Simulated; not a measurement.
Formation energy of KNi2S2

Computed with an electronic-structure code (plane waves, PAW, 500 eV cutoff): r²SCAN, scalar-relativistic, collinear spin, Γ-centred 10×10×10 mesh, 0.05 eV Gaussian smearing; PAW files: the program's generated set soft_2.

The chain of runs began from a cell as deposited in COD, expanded in volume.

The structure is tetragonal, space group I4/mmm (No. 139). Conventional cell: a = 3.706 Å, b = 3.706 Å, c = 13.147 Å, α = 90.00°, β = 90.00°, γ = 90.00°. Around K (site symmetry 4/mmm) lie 8 S at 3.27 Å and 4 K at 3.71 Å. Ni (site symmetry -4m2) is surrounded by 4 S at 2.28 Å and 4 Ni at 2.62 Å. Around S (site symmetry 4mm) lie 4 Ni at 2.28 Å. (Neighbours are counted to 15 % beyond the shortest distance.)

The elements were computed in their standard states with the same datasets, cutoff and functional. The compound's run is ferromagnetic, with site spin moments Ni 1.09; S 0.23 μB. Absolute energies hang on the potentials; compare differences alone.

Energy of the relaxed cell (5 atoms, smearing extrapolated to zero): -15048.396 eV. Elements, in eV/atom: K -1542.477, Ni -5845.289, S -905.816.

Problem. What is the formation energy?

Solution. [-15048.396 − (1 × -1542.477 + 2 × -5845.289 + 2 × -905.816)] / 5 = -0.74 eV/atom, or -72 kJ per mole of atoms.

The value is for 0 K, without zero-point energy. Uncorrected semilocal values for oxides, chalcogenides and halides often miss by tenths of an eV an atom. A negative value shows stability against the elements alone, not against other compounds or structures.

The run wasn't fully tested for a lower electronic state. Site moments are of spin, integrated over atomic spheres. No antiparallel order was tried.

Run time: the run behind this (5 atoms in its input, 3 SCF iterations) took 1.7 min of wall time on 4 threads of Arm Neoverse V2, with a peak memory of 1.6 GiB. The command was `dft run input.yaml --threads 4 --pin off --max-ram 7168MiB --backend cpu --events-out ev --progress --plain --runs-dir out`. The host was shared with other jobs. The program was a development build.
